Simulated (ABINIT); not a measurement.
# BaO (Fm-3m) in ABINIT: further runs

The runs below take BaO through band structure, with PBE.

Everything below comes from runs of ABINIT 10.8.3 (patched build). Logs are shortened: lines on timing, memory, paths and dates and some standing lists are left out, and cuts for length are marked. The log counts tension as positive stress, the text compression.

## 1. Starting point

Symmetry: Fm-3m, No. 225, cubic system. Conventional cell: a = 5.500 Å, b = 5.500 Å, c = 5.500 Å, α = 90.00°, β = 90.00°, γ = 90.00°. Around Ba (site symmetry m-3m) lie 6 O at 2.75 Å. O (site symmetry m-3m) is surrounded by 6 Ba at 2.75 Å.

## 2. Band structure, PBE

run.abi reads:

```
ndtset 2

pp_dirpath "./"
pseudos "Ba.GGA_PBE-dft.xml, O.GGA_PBE-dft.xml"

acell 3.8890872965 3.8890872965 3.8890872965 Angstrom
rprim
     0.0000000000     0.7071067812     0.7071067812
     0.7071067812     0.0000000000     0.7071067812
     0.7071067812     0.7071067812     0.0000000000
ntypat 2
znucl 56 8
natom 2
typat 1 2
xcart
     0.0000000000     0.0000000000     0.0000000000
     2.7500000000     2.7500000000     2.7500000000 Angstrom

ecut 16.0
pawecutdg 32.0
pawxcdev 0

ixc 11

occopt 3
tsmear 0.05 eV

nstep 100

iomode 3
prtwf 0
prteig 0
prtebands 0
prtden1 1

kptopt1 1
ngkpt1 8 8 8
nshiftk1 1
shiftk1 0.0 0.0 0.0
nband1 12
tolvrs1 1.0e-9

iscf2 -2
getden2 1
nband2 18
nbdbuf2 4
tolwfr2 1.0e-11
kptopt2 -9
ndivsm2 8
prteig2 1
kptbounds2
     0.0000000000     0.0000000000     0.0000000000
     0.5000000000     0.0000000000     0.5000000000
     0.5000000000     0.2500000000     0.7500000000
     0.3750000000     0.3750000000     0.7500000000
     0.0000000000     0.0000000000     0.0000000000
     0.5000000000     0.5000000000     0.5000000000
     0.6250000000     0.2500000000     0.6250000000
     0.5000000000     0.2500000000     0.7500000000
     0.5000000000     0.5000000000     0.5000000000
     0.3750000000     0.3750000000     0.7500000000
```

Potentials or basis: unnamed-code PAW PBE default generated set, frozen core.

Command:

```bash
> abinit run.abi > log 2>&1
```

run.abo:

```text
[... set-up lines left out ...]
 ETOT  1  -42.131175967186    -4.213E+01 4.868E-01 2.014E+01
 ETOT  2  -42.115452424971     1.572E-02 6.467E-02 2.305E+01
 ETOT  3  -42.080146127455     3.531E-02 2.939E-02 9.382E-01
 ETOT  4  -42.081830470843    -1.684E-03 2.326E-02 5.767E-01
 ETOT  5  -42.080615374432     1.215E-03 9.297E-03 1.535E-02
 ETOT  6  -42.080782049859    -1.667E-04 4.371E-03 1.359E-02
 ETOT  7  -42.080739425034     4.262E-05 1.973E-03 4.556E-04
 ETOT  8  -42.080740228089    -8.031E-07 5.064E-03 9.729E-05
 ETOT  9  -42.080740042253     1.858E-07 1.018E-03 1.482E-05
 ETOT 10  -42.080740001224     4.103E-08 1.754E-03 3.431E-07
 ETOT 11  -42.080740002271    -1.046E-09 5.352E-04 7.347E-08
 ETOT 12  -42.080740002375    -1.040E-10 5.418E-04 2.565E-08
 ETOT 13  -42.080740002342     3.294E-11 4.283E-04 1.693E-10

 At SCF step   13       nres2   =  1.69E-10 < tolvrs=  1.00E-09 =>converged.

 Cartesian components of stress tensor (hartree/bohr^3)
  sigma(1 1)= -9.77634488E-05  sigma(3 2)=  0.00000000E+00
  sigma(2 2)= -9.77634488E-05  sigma(3 1)=  0.00000000E+00
  sigma(3 3)= -9.77634488E-05  sigma(2 1)=  0.00000000E+00

--- !ResultsGS
iteration_state: {dtset: 1, }
comment   : Summary of ground state results
lattice_vectors:
- [  0.0000000,   5.1967468,   5.1967468, ]
- [  5.1967468,   0.0000000,   5.1967468, ]
- [  5.1967468,   5.1967468,   0.0000000, ]
lattice_lengths: [   7.34931,    7.34931,    7.34931, ]
lattice_angles: [ 60.000,  60.000,  60.000, ] # degrees, (23, 13, 12)
lattice_volume:   2.8068854E+02
convergence: {deltae:  3.294E-11, res2:  1.693E-10, residm:  4.283E-04, diffor: null, }
etotal    :  -4.20807400E+01
entropy   :   0.00000000E+00
fermie    :   1.82450963E-01
cartesian_stress_tensor: # hartree/bohr^3
- [ -9.77634488E-05,   0.00000000E+00,   0.00000000E+00, ]
- [  0.00000000E+00,  -9.77634488E-05,   0.00000000E+00, ]
- [  0.00000000E+00,   0.00000000E+00,  -9.77634488E-05, ]
pressure_GPa:   2.8763E+00
xred      :
- [  0.0000E+00,   0.0000E+00,   0.0000E+00, Ba]
- [  5.0000E-01,   5.0000E-01,   5.0000E-01,  O]
cartesian_forces: # hartree/bohr
- [ -0.00000000E+00,  -0.00000000E+00,  -0.00000000E+00, ]
- [ -0.00000000E+00,  -0.00000000E+00,  -0.00000000E+00, ]
force_length_stats: {min:   0.00000000E+00, max:   0.00000000E+00, mean:   0.00000000E+00, }
...

 Integrated electronic density in atomic spheres:
 ------------------------------------------------
 Atom  Sphere_radius  Integrated_density
    1        2.63806          7.44404108
    2        1.79524          5.59272772

================================================================================

 ----iterations are completed or convergence reached----

 Mean square residual over all n,k,spin=   31.727E-07; max=  42.830E-05
[... 1100 lines left out ...]
lattice_vectors:
- [  0.0000000,   5.1967468,   5.1967468, ]
- [  5.1967468,   0.0000000,   5.1967468, ]
- [  5.1967468,   5.1967468,   0.0000000, ]
lattice_lengths: [   7.34931,    7.34931,    7.34931, ]
lattice_angles: [ 60.000,  60.000,  60.000, ] # degrees, (23, 13, 12)
lattice_volume:   2.8068854E+02
convergence: {deltae:  0.000E+00, res2:  0.000E+00, residm:  9.999E-12, diffor:  0.000E+00, }
etotal    :  -4.20807400E+01
entropy   :   0.00000000E+00
fermie    :   1.82450963E-01
cartesian_stress_tensor: null
pressure_GPa: null
xred      :
- [  0.0000E+00,   0.0000E+00,   0.0000E+00, Ba]
- [  5.0000E-01,   5.0000E-01,   5.0000E-01,  O]
cartesian_forces: null
force_length_stats: {min: null, max: null, mean: null, }
...

 Integrated electronic density in atomic spheres:
 ------------------------------------------------
 Atom  Sphere_radius  Integrated_density
    1        2.63806          7.44404108
    2        1.79524          5.59272772

================================================================================

 ----iterations are completed or convergence reached----

 Mean square residual over all n,k,spin=   54.700E-13; max=  99.986E-13
 reduced coordinates (array xred) for    2 atoms
       0.000000000000      0.000000000000      0.000000000000
       0.500000000000      0.500000000000      0.500000000000

 cartesian coordinates (angstrom) at end:
    1      0.00000000000000     0.00000000000000     0.00000000000000
    2      2.75000000003393     2.75000000003393     2.75000000003393
 length scales=  7.349309870132  7.349309870132  7.349309870132 bohr
              =  3.889087296500  3.889087296500  3.889087296500 angstroms
 Eigenvalues (hartree) for nkpt= 139  k points:
 kpt#   1, nband= 18, wtk=  1.00000, kpt=  0.0000  0.0000  0.0000 (reduced coord)
  -0.80318   -0.40868   -0.23267   -0.23267   -0.23267    0.12669    0.12669    0.12669
   0.28113    0.31947    0.31947    0.31947    0.40469    0.40469    0.42044    0.53291
   0.53493    0.53533
 kpt#   2, nband= 18, wtk=  1.00000, kpt=  0.0217  0.0000  0.0217 (reduced coord)
  -0.80312   -0.40886   -0.23279   -0.23279   -0.23257    0.12561    0.12666    0.12666
   0.28218    0.31834    0.32017    0.32017    0.40489    0.40567    0.42171    0.53259
   0.53295    0.53395
 kpt#   3, nband= 18, wtk=  1.00000, kpt=  0.0435  0.0000  0.0435 (reduced coord)
  -0.80293   -0.40938   -0.23313   -0.23313   -0.23228    0.12257    0.12660    0.12660
   0.28519    0.31513    0.32225    0.32225    0.40549    0.40859    0.42534    0.53208
   0.53343    0.53394
 kpt#   4, nband= 18, wtk=  1.00000, kpt=  0.0652  0.0000  0.0652 (reduced coord)
  -0.80263   -0.41020   -0.23368   -0.23368   -0.23189    0.11805    0.12652    0.12652
   0.28972    0.31029    0.32568    0.32568    0.40648    0.41337    0.43086    0.53117
   0.53355    0.53600
 kpt#   5, nband= 18, wtk=  1.00000, kpt=  0.0870  0.0000  0.0870 (reduced coord)
[... 525 lines left out ...]
   0.29129    0.36515    0.42221    0.43312    0.48339    0.49060    0.52244    0.52555
   0.53011    0.53654
 kpt# 137, nband= 18, wtk=  1.00000, kpt=  0.3929  0.3929  0.7143 (reduced coord)
  -0.79032   -0.42598   -0.27765   -0.24932   -0.24743    0.10281    0.11023    0.13577
   0.28366    0.37004    0.41680    0.43772    0.48499    0.48996    0.52409    0.52593
   0.53080    0.53557
 kpt# 138, nband= 18, wtk=  1.00000, kpt=  0.3839  0.3839  0.7321 (reduced coord)
  -0.79017   -0.42491   -0.27999   -0.25013   -0.24841    0.10578    0.11273    0.13836
   0.27636    0.37560    0.41206    0.44255    0.48670    0.48900    0.52510    0.52627
   0.53175    0.53316
 kpt# 139, nband= 18, wtk=  1.00000, kpt=  0.3750  0.3750  0.7500 (reduced coord)
  -0.79008   -0.42400   -0.28160   -0.25083   -0.24929    0.10863    0.11511    0.13973
   0.26954    0.38158    0.40803    0.44734    0.48798    0.48850    0.52544    0.52558
   0.53117    0.53283

== END DATASET(S) ==============================================================
================================================================================

 -outvars: echo values of variables after computation  --------
            acell      7.3493098701E+00  7.3493098701E+00  7.3493098701E+00 Bohr
           etotal1    -4.2080740002E+01
            fcart1    -0.0000000000E+00 -0.0000000000E+00 -0.0000000000E+00
                      -0.0000000000E+00 -0.0000000000E+00 -0.0000000000E+00
            rprim      0.0000000000E+00  7.0710678120E-01  7.0710678120E-01
                       7.0710678120E-01  0.0000000000E+00  7.0710678120E-01
                       7.0710678120E-01  7.0710678120E-01  0.0000000000E+00
           strten1    -9.7763448825E-05 -9.7763448825E-05 -9.7763448825E-05
                       0.0000000000E+00  0.0000000000E+00  0.0000000000E+00
           xangst      0.0000000000E+00  0.0000000000E+00  0.0000000000E+00
                       2.7500000000E+00  2.7500000000E+00  2.7500000000E+00
             xred      0.0000000000E+00  0.0000000000E+00  0.0000000000E+00
                       5.0000000000E-01  5.0000000000E-01  5.0000000000E-01
 Calculation completed.
```

Wall time 1.8 min (1 thread of Arm Neoverse V2, shared host); peak memory 0.24 GiB.

Results:

| Property | Result |
| --- | --- |
| Free energy | -1145.0753 eV |
| Pressure | 2.9 GPa |
| Band gap on the k mesh | 1.97 eV, direct |
| Band gap along the path | 1.97 eV, direct |
| Valence electrons inside the program's atomic spheres | Ba 7.44; O 5.59 |

Levels at the corners of the path, in eV from the valence-band top:
| point | band 4 | band 5 | band 6 | band 7 | band 8 | band 9 | band 10 | band 11 | band 12 | band 13 |
| --- | --- | --- | --- | --- | --- | --- | --- | --- | --- | --- |
| Γ | -10.29 | -10.29 | -0.51 | -0.51 | -0.51 | 3.69 | 4.73 | 4.73 | 4.73 | 7.05 |
| X | -10.92 | -10.92 | -0.26 | -0.26 | 0.00 | 1.97 | 6.11 | 8.49 | 9.05 | 9.56 |
| W | -11.42 | -10.37 | -1.44 | -0.23 | -0.23 | 4.52 | 4.52 | 6.98 | 9.38 | 9.56 |
| K | -10.79 | -10.74 | -1.01 | -0.83 | -0.16 | 3.37 | 6.42 | 7.14 | 8.21 | 9.32 |
| Γ | -10.29 | -10.29 | -0.51 | -0.51 | -0.51 | 3.69 | 4.73 | 4.73 | 4.73 | 7.05 |
| L | -10.42 | -10.42 | -2.06 | -1.57 | -1.57 | 4.98 | 7.27 | 7.27 | 7.43 | 9.08 |
| U | -10.79 | -10.74 | -1.01 | -0.83 | -0.16 | 3.37 | 6.42 | 7.14 | 8.21 | 9.32 |
| W | -11.42 | -10.37 | -1.44 | -0.23 | -0.23 | 4.52 | 4.52 | 6.98 | 9.38 | 9.56 |
| L | -10.42 | -10.42 | -2.06 | -1.57 | -1.57 | 4.98 | 7.27 | 7.27 | 7.43 | 9.08 |
| K | -10.79 | -10.74 | -1.01 | -0.83 | -0.16 | 3.37 | 6.42 | 7.14 | 8.21 | 9.32 |

Caveat: spin-orbit coupling is left out, which moves the levels of the heavy elements.

## 3. Band structure, PBE, spin-orbit coupling, no magnetisation

Edit run.abi of step 2 so:

```diff
@@ -27,2 +27,6 @@
 
+nspinor 2
+nspden 1
+pawspnorb 1
+
 nstep 100
@@ -35,3 +39,3 @@
 
-kptopt1 1
+kptopt1 4
 ngkpt1 8 8 8
@@ -39,3 +43,3 @@
 shiftk1 0.0 0.0 0.0
-nband1 12
+nband1 24
 tolvrs1 1.0e-9
@@ -44,4 +48,4 @@
 getden2 1
-nband2 18
-nbdbuf2 4
+nband2 36
+nbdbuf2 8
 tolwfr2 1.0e-11
```

Potentials or basis: unnamed-code PAW PBE default generated set, frozen core.

Command:

```bash
> abinit run.abi > log 2>&1
```

Run time: 7.5 min. Hardware: 1 thread of Arm Neoverse V2, shared host; peak memory 0.34 GiB.

Results (log left out):

- Free energy: -1145.3309 eV
- Pressure: 2.9 GPa
- Band gap on the k mesh: 1.92 eV, direct
- Band gap along the path: 1.92 eV, direct
- Valence electrons inside the program's atomic spheres: Ba 7.44; O 5.59

Levels at the corners of the path, in eV from the valence-band top:
```tsv
point	band 14	band 15	band 16	band 17	band 18	band 19
Γ	-0.52	-0.52	-0.52	3.64	3.64	4.65
X	-0.22	0.00	0.00	1.92	1.92	6.06
W	-0.38	-0.17	-0.17	4.47	4.47	4.48
K	-0.86	-0.19	-0.19	3.33	3.33	6.37
Γ	-0.52	-0.52	-0.52	3.64	3.64	4.65
L	-1.62	-1.62	-1.62	4.93	4.93	7.16
U	-0.86	-0.19	-0.19	3.33	3.33	6.37
W	-0.38	-0.17	-0.17	4.47	4.47	4.48
L	-1.62	-1.62	-1.62	4.93	4.93	7.16
K	-0.86	-0.19	-0.19	3.33	3.33	6.37
```
